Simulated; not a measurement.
# MnIr (P4/mmm): reference runs

Reference runs on MnIr: the cell as given and a disturbed copy.

Program: an electronic-structure code. These are calculated values, not measurements. Logs are shortened: lines on timing, memory, paths and dates and some standing lists are left out, and cuts for length are marked.

## 1. The crystal as given

Symmetry: P4/mmm, No. 123, tetragonal system. The conventional cell has a = 2.726 Å, b = 2.726 Å, c = 3.643 Å, α = 90.00°, β = 90.00°, γ = 90.00°. Ir (site symmetry 4/mmm) is surrounded by 8 Mn at 2.65 Å and 4 Ir at 2.73 Å. Around Mn (site symmetry 4/mmm) lie 8 Ir at 2.65 Å and 4 Mn at 2.73 Å.

## 2. Single point, PBEsol, collinear spin, ferromagnetic start

input.yaml reads:

```yaml
crystal:
  lattice:
    - [2.7258966415, 0.0, 0.0]
    - [0.0, 2.7258966415, 0.0]
    - [0.0, 0.0, 3.643]
  atoms:
    - { symbol: Ir, position: [0.0, 0.0, 0.0], spin: 0.6 }
    - { symbol: Mn, position: [0.5, 0.5, 0.5], spin: 4.0 }
hamiltonian:
  xc: pbesol
  pseudopotentials: { kind: paw }
magnetization:
  spin_polarized: true
kpoints:
  mp_grid: { grid: [10, 10, 7] }
scf:
  occupations: { method: fermi_dirac, width: 0.05 }
output:
  forces: true
  stress: true
  eigenvalues: true
  write_density: true
  write_potential: true
  elf: true
  volumetric_format: npy
```

Potentials or basis: built-in PAW.

Launch:

```bash
$ dft run input.yaml --threads 2 --pin off --max-ram 5632MiB --backend cpu --events-out ev --progress --plain --runs-dir out
```

Output:

```text
Warning: RAYON_NUM_THREADS=2 ignored (pool sized by the plan → 2); use --threads N
Engine: dft, x86_64-unknown-linux-gnu
Pseudopotentials: kind: paw
Pseudopotential: Ir, paw, valence charge 17, recommended cutoff 420 eV (normal), Ir.paw
Pseudopotential: Mn, paw, valence charge 15, recommended cutoff 420 eV (normal), Mn.paw
Functional definition: PBEsol
  exchange = pbesol_x
  correlation = pbesol_c
Crystal: 2 atoms, lattice volume = 27.069 Å³
Basis set: ecut = 420 eV, 537 PW (Γ), exchange–correlation on 40×40×50 points (8 copies of the dense FFT grid, shifted against one another)
Bands: 23, of which v1, the nominal top of the filled ones, is band 16 counted from 1 (15 counted from 0)
Symmetry: 16 space group operations
Space group: P4/mmm (ITA 123), of the structure as read, at distance tolerance 3.0e-5 Å
Magnetic group: BNS 123.339 (UNI 999), of the structure as read, at distance tolerance 3.0e-5 Å
k-points: 84 of 700
Non-local potential: Ir, projectors of the file, l = 0: 3, l = 1: 2, l = 2: 2, l = 3: 1
Non-local potential: Mn, projectors of the file, l = 0: 3, l = 1: 2, l = 2: 3, l = 3: 1
PAW form: soft (Blöchl's): semilocal exchange-correlation on the pseudo side does not see the compensation charge
PAW frozen core: Ir, regenerated for the run's functional, and the local potential with it (the file was generated under x = pbe(κ = 0.804, μ = 0.2195149727645171), c = pbe(β = 0.06672455060314922))
PAW frozen core: Mn, regenerated for the run's functional, and the local potential with it (the file was generated under x = pbe(κ = 0.804, μ = 0.2195149727645171), c = pbe(β = 0.06672455060314922))
PAW one-centre angular grid: Ir, 590 points (default); XC on 64 Gauss nodes
PAW one-centre angular grid: Mn, 590 points (default); XC on 64 Gauss nodes
Initial density: superposition of atomic densities (chi_scale 0.1, normalization cell)
Starting moments: Σ|m| = 4.6 μB on 2 of 2 sites
Initial wavefunctions: pseudopotential atomic-orbital guess
Functional: x = pbesol(κ = 0.804, μ = 0.12345679012345678), c = pbesol(β = 0.046)
SCF iter   1: F=—  HF=-15669.521352 eV  |F-HF|=—  |Δ(HF+E_count)|=         —  Δρ=2.02e-1 (↑2.02e-1 ↓1.14e-1)  dr2=2.42e0  dr2_m=5.98e0  M=1.503 μB ∫|m|=1.800 μB  β_m=0.30  ethr=3.10e-3  ⟨swp⟩=4.5  Hψ=14305  notcnv=0
Mixer restart at iter 1: flushing history
preconditioner: auto → none  [metal: Δε(μ)=0.013 eV  Ē_g=9.282 eV  σ=0.050 eV  W_gap=0.07  n_scr=6 (ndim 8)  ℏωp=28.5 eV  f_vac=0.000  D(μ)=1.71/eV (n_scr^D=18)  sad-step TF]
SCF iter   2: F=—  HF=-15667.897760 eV  |F-HF|=—  |Δ(HF+E_count)|=    1.62e0  Δρ=1.03e-1 (↑1.03e-1 ↓8.17e-2)  dr2=4.85e-1  dr2_m=2.04e0  M=1.688 μB ∫|m|=2.049 μB  β_m=0.48  ethr=3.10e-3  ⟨swp⟩=2.3  Hψ=7106  notcnv=0  defer=158
SCF iter   3: F=—  HF=-15668.084754 eV  |F-HF|=—  |Δ(HF+E_count)|=   1.87e-1  Δρ=7.51e-2 (↑7.51e-2 ↓2.30e-2)  dr2=1.34e0  dr2_m=5.02e-1  M=1.541 μB ∫|m|=1.858 μB  β_m=0.39  ethr=1.51e-3  ⟨swp⟩=3.2  Hψ=7652  notcnv=0  defer=158
SCF iter   4: F=—  HF=-15667.844581 eV  |F-HF|=—  |Δ(HF+E_count)|=   2.40e-1  Δρ=1.31e-2 (↑5.35e-3 ↓1.31e-2)  dr2=2.02e-2  dr2_m=1.70e-2  M=1.671 μB ∫|m|=2.059 μB  β_m=0.48  ethr=1.51e-3  ⟨swp⟩=2.6  Hψ=7614  notcnv=0  defer=159
SCF iter   5: F=—  HF=-15667.932028 eV  |F-HF|=—  |Δ(HF+E_count)|=   8.74e-2  Δρ=3.93e-3 (↑2.00e-3 ↓3.93e-3)  dr2=8.13e-3  dr2_m=5.09e-4  M=1.597 μB ∫|m|=1.978 μB  β_m=0.74  ethr=6.32e-5  ⟨swp⟩=2.2  Hψ=7388  notcnv=0  defer=155
SCF iter   6: F=—  HF=-15667.941477 eV  |F-HF|=—  |Δ(HF+E_count)|=   9.45e-3  Δρ=9.03e-4 (↑5.10e-4 ↓9.03e-4)  dr2=2.92e-4  dr2_m=8.38e-5  M=1.561 μB ∫|m|=1.925 μB  β_m=0.79  ethr=2.54e-5  ⟨swp⟩=2.1  Hψ=5898  notcnv=0  defer=155
SCF iter   7: F=—  HF=-15667.941516 eV  |F-HF|=—  |Δ(HF+E_count)|=   3.90e-5  Δρ=6.46e-4 (↑6.46e-4 ↓1.32e-4)  dr2=1.25e-4  dr2_m=2.44e-5  M=1.559 μB ∫|m|=1.919 μB  β_m=0.80  ethr=9.13e-7  ⟨swp⟩=1.9  Hψ=5161  notcnv=0  defer=155
SCF iter   8: F=—  HF=-15667.941520 eV  |F-HF|=—  |Δ(HF+E_count)|=   4.50e-6  Δρ=2.17e-4 (↑2.17e-4 ↓1.37e-4)  dr2=1.65e-6  dr2_m=7.60e-6  M=1.560 μB ∫|m|=1.920 μB  β_m=0.82  ethr=3.92e-7  ⟨swp⟩=2.2  Hψ=4576  notcnv=0  defer=155
SCF iter   9: F=—  HF=-15667.941519 eV  |F-HF|=—  |Δ(HF+E_count)|=   1.67e-6  Δρ=1.01e-4 (↑1.01e-4 ↓2.13e-5)  dr2=1.67e-6  dr2_m=8.43e-7  M=1.559 μB ∫|m|=1.919 μB  β_m=0.77  ethr=5.15e-9  ⟨swp⟩=2.1  Hψ=5351  notcnv=0  defer=155
SCF iter  10: F=—  HF=-15667.941518 eV  |F-HF|=—  |Δ(HF+E_count)|=   1.78e-7  Δρ=6.40e-6 (↑2.35e-6 ↓6.40e-6)  dr2=6.93e-9  dr2_m=3.14e-9  M=1.560 μB ∫|m|=1.919 μB  β_m=0.76  ethr=5.15e-9  ⟨swp⟩=2.3  Hψ=5304  notcnv=0  defer=155
SCF iter  11: F=—  HF=-15667.941518 eV  |F-HF|=—  |Δ(HF+E_count)|=   2.03e-9  Δρ=3.52e-6 (↑3.52e-6 ↓2.01e-6)  dr2=8.28e-9  dr2_m=2.17e-10  M=1.560 μB ∫|m|=1.919 μB  β_m=0.80  ethr=2.16e-11  ⟨swp⟩=2.2  Hψ=5912  notcnv=0  defer=155
SCF iter  12: F=-15667.941518 eV  HF=-15667.941518 eV  |F-HF|=1.26e-8  |Δ(HF+E_count)|=   4.24e-9  Δρ=3.61e-6 (↑3.61e-6 ↓2.98e-6)  dr2=1.37e-8  dr2_m=3.33e-11  M=1.560 μB ∫|m|=1.919 μB  ethr=2.16e-11  ⟨swp⟩=7.6  Hψ=19218  notcnv=0
SCF 1 converged in 12 iterations: F = -15667.941518 eV  dr2 = 1.37e-8
SCF converged after 12 iterations
Magnetization: 1.5596 μB (16.7798 up, 15.2202 down)
Absolute magnetization: 1.9228 μB (∫|ρ↑−ρ↓|, with the PAW one-centre terms)
Spin contamination: 0.1178 ħ² per cell (⟨S²⟩ above its minimum at these occupations)
Per-site moments (μB) at R_I (Å): [(-0.13099329788338085, 1.0939511276915523), (1.6878096940992449, 1.0939511276915523)]
Free energy (F): -15667.941518 eV
Harris-Foulkes:  -15667.941518 eV  (|F-HF|=1.26e-8)
Internal energy: -15667.924635 eV  (E = F + TS)
E sigma→0 (E₀):  -15667.933077 eV
Entropy (-TS):   -0.016883 eV (-8.442 meV/atom)
Fermi energy:    20.993041 eV
--- Per-component energies (eV) ---
  E_band       = -302.849230
  E_kinetic    = 924.999697
  E_local      = -2823.669297  (includes V_loc(G=0)·N_el)
  E_nonlocal   = 316.471801
  E_hartree    = 1126.230707
  E_xc         = -379.151097
  E_vxc        = -444.510538  (∫ρ·V_xc dr)
  E_paw        = -10356.761937  (= ΣΔE_a)
  E_vpaw       = -528.606516  (= ΣTr[D̂ρ^β])
  E_aug_tail   = 0.000035  (compensation charges beyond the density's cutoff)
  E_ewald      = -4476.479480
  E_core_change = 0.434935  (= ΣΔE_core)
  E_smearing   = -0.016883  (= −TS)
  E_closure    = 0.000000  (closes the sum)
  Σ components = -15667.941518   (vs F -15667.941518, Δ=0.00e0)
--- Forces (eV/Å), atoms counted from 1 ---
  atom   1  Ir    -0.00000000    -0.00000000     0.00000000
  atom   2  Mn     0.00000000     0.00000000     0.00000000
  max |Σ_I F_I| component: 9.43e-29 eV/Å
--- Stress (GPa, compression-positive) ---
      -22.886866       0.000000       0.000000
        0.000000     -22.886866       0.000000
        0.000000       0.000000     -14.958620
  P = ⅓ Tr σ = -20.2441 GPa (-202.441 kbar)
--- Band table (eV; the first three rows and the last of 168) ---
  k-point 0 ↑: bands = ["-71.3575", "-58.9449", "-28.3238", "-28.0366", "-28.0366", "-27.7208", "-27.6295", "-27.6295", "11.4961", "14.9072", "15.1755", "18.4324", "18.4324", "19.1779", "20.0018", "20.4617", "21.8452", "22.2073", "22.2073", "24.0297", "32.7839", "32.8177", "32.8177"]
  k-point 1 ↑: bands = ["-71.3574", "-58.9449", "-28.3028", "-28.0295", "-28.0295", "-27.7467", "-27.6367", "-27.6367", "11.7666", "15.0435", "15.2680", "18.5497", "18.5497", "19.0181", "20.0658", "20.3124", "21.7658", "21.8857", "21.8857", "22.9565", "33.4390", "33.4390", "34.0593"]
  k-point 2 ↑: bands = ["-71.3573", "-58.9450", "-28.2465", "-28.0125", "-28.0125", "-27.8139", "-27.6542", "-27.6542", "12.4941", "15.3714", "15.5056", "18.6327", "18.8998", "18.8998", "19.9252", "20.2365", "20.9592", "21.1255", "21.1255", "21.5607", "35.0538", "35.0538", "36.2320"]
  k-point 83 ↓: bands = ["-71.3768", "-57.0645", "-28.4342", "-28.4342", "-28.1590", "-26.0645", "-26.0645", "-25.9388", "15.2142", "16.5426", "16.5426", "18.4798", "19.5310", "19.5310", "20.5937", "22.0235", "22.8356", "22.8838", "28.7264", "28.7264", "30.2602", "30.5531", "31.1933"]
```

rho_z.tsv:

```text
# z_ang	rho[e/angstrom^3]	rho_spin[e/angstrom^3]
# format = dft-planar-average/11
# lattice	2.725896641	0.000000000	0.000000000
# lattice	0.000000000	2.725896641	0.000000000
# lattice	0.000000000	0.000000000	3.643000000
# sites	2
# site	77	0.000000000	0.000000000	0.000000000
# site	25	1.362948321	1.362948321	1.821500000
0.000000	1.933452e0	-5.887867e-3
0.145720	1.853729e0	-1.023406e-2
0.291440	1.619702e0	-1.649944e-2
0.437160	1.271793e0	-1.574386e-2
0.582880	9.062222e-1	-8.894541e-3
0.728600	6.241178e-1	-4.771990e-4
[... 17 lines left out ...]
3.351560	1.619702e0	-1.649944e-2
3.497280	1.853729e0	-1.023406e-2
```

Wall time 8.7 s (2 threads of AMD EPYC 7R43 (Zen 3), shared host); peak memory 0.43 GiB.

What came out:

| Item | Value |
| --- | --- |
| Free energy | -15667.9415 eV |
| Pressure | -20.2 GPa |
| Band gap on the k mesh | none (metal or under the smearing width) |
| Net moment | 1.56 μB per cell |
| Absolute moment | 1.92 μB per cell |
| Site moments | Ir -0.13; Mn +1.69 μB |

Levels at points of the mesh, in eV from the Fermi level:
Spin up:
```csv
k point,band 15,band 16,band 17,band 18,band 19,band 20
"(0.00, 0.00, 0.00)",-0.99,-0.53,0.85,1.21,1.21,3.04
"(0.00, -0.50, 0.00)",-1.86,-1.40,-0.79,-0.59,1.49,3.29
"(-0.50, -0.50, 0.00)",0.90,1.25,1.25,1.85,1.85,1.93
```
Spin down:
```tsv
k point	band 12	band 13	band 14	band 15	band 16	band 17	band 18	band 19
(0.00, 0.00, 0.00)	-2.13	-2.13	-0.79	-0.21	1.02	1.94	2.10	2.10
(0.00, -0.50, 0.00)	-3.40	-1.96	-1.31	-1.03	-0.74	0.42	0.64	2.91
(-0.50, -0.50, 0.00)	-4.93	1.83	1.84	1.88	2.01	2.01	2.05	2.25
```

Caveat: so large a pressure means that the cell lies far from this level's equilibrium, or that cutoff or potentials fall short; the PAW data sets come from PBE, with cores solved anew for the run's functional, which leaves a small shift of forces and pressure; the starting moments weren't kept. The run has no spin-orbit coupling, so splittings on Ir are missing.

## 3. Single point, PBEsol, collinear spin, ferromagnetic start (atoms moved at random, drawn with an rms of 0.05 Å)

input.yaml reads:

```yaml
crystal:
  lattice:
    - [2.7258966415, 0.0, 0.0]
    - [0.0, 2.7258966415, 0.0]
    - [0.0, 0.0, 3.643]
  atoms:
    - { symbol: Ir, position: [-0.014161, 0.013541, -0.001376], spin: 0.6 }
    - { symbol: Mn, position: [0.500349, 0.510401, 0.502387], spin: 4.0 }
hamiltonian:
  xc: pbesol
  pseudopotentials: { kind: paw }
magnetization:
  spin_polarized: true
kpoints:
  mp_grid: { grid: [10, 10, 7] }
scf:
  occupations: { method: fermi_dirac, width: 0.05 }
output:
  forces: true
  stress: true
  eigenvalues: true
```

Potentials or basis: built-in PAW.

Launch:

```bash
$ dft run input.yaml --threads 2 --pin off --max-ram 5632MiB --backend cpu --events-out ev --progress --plain --runs-dir out
```

Wall time 46 s (2 threads of AMD EPYC 7R43 (Zen 3), shared host); peak memory 0.71 GiB.

The run converged. Its results:

```yaml
Free_energy: -15667.9378 eV
Pressure: -20.2 GPa
Largest_force: 0.179 eV/Å
Band_gap_on_the_k_mesh: none (metal or under the smearing width)
Net_moment: 1.55 μB per cell
Absolute_moment: 1.91 μB per cell
Site_moments: Ir -0.13; Mn +1.67 μB
```

Forces on the atoms (eV/Å):
```
Ir   0.154 -0.034  0.084
Mn  -0.154  0.034 -0.084
```

Stress tensor (GPa, compression positive):
```
-22.82  -0.03   0.12
 -0.03 -22.88  -0.03
  0.12  -0.03 -14.87
```

Levels at points of the mesh, in eV from the Fermi level:
Spin up:
```csv
k point,band 14,band 15,band 16,band 17,band 18,band 19,band 20,band 21
"(0.00, 0.00, 0.00)",-1.82,-0.99,-0.53,0.85,1.21,1.22,3.04,11.73
"(0.00, -0.50, 0.00)",-2.45,-1.84,-1.39,-0.79,-0.58,1.49,3.29,11.45
"(-0.50, 0.00, 0.00)",-2.43,-1.86,-1.40,-0.86,-0.51,1.48,3.30,11.43
"(-0.50, -0.50, 0.00)",0.43,0.88,1.25,1.25,1.86,1.88,1.93,8.82
```
Spin down:
```tsv
k point	band 11	band 12	band 13	band 14	band 15	band 16	band 17	band 18	band 19	band 20
(0.00, 0.00, 0.00)	-5.74	-2.14	-2.13	-0.80	-0.21	1.01	1.93	2.09	2.10	3.22
(0.00, -0.50, 0.00)	-3.99	-3.40	-1.99	-1.34	-1.01	-0.71	0.42	0.64	2.90	3.30
(-0.50, 0.00, 0.00)	-3.99	-3.40	-1.97	-1.31	-1.03	-0.76	0.42	0.65	2.88	3.32
(-0.50, -0.50, 0.00)	-4.98	-4.93	1.75	1.83	1.88	1.92	2.07	2.15	2.24	2.25
```

Caveat: the PAW data sets come from PBE, with cores solved anew for the run's functional, which leaves a small shift of forces and pressure; the starting moments weren't kept.
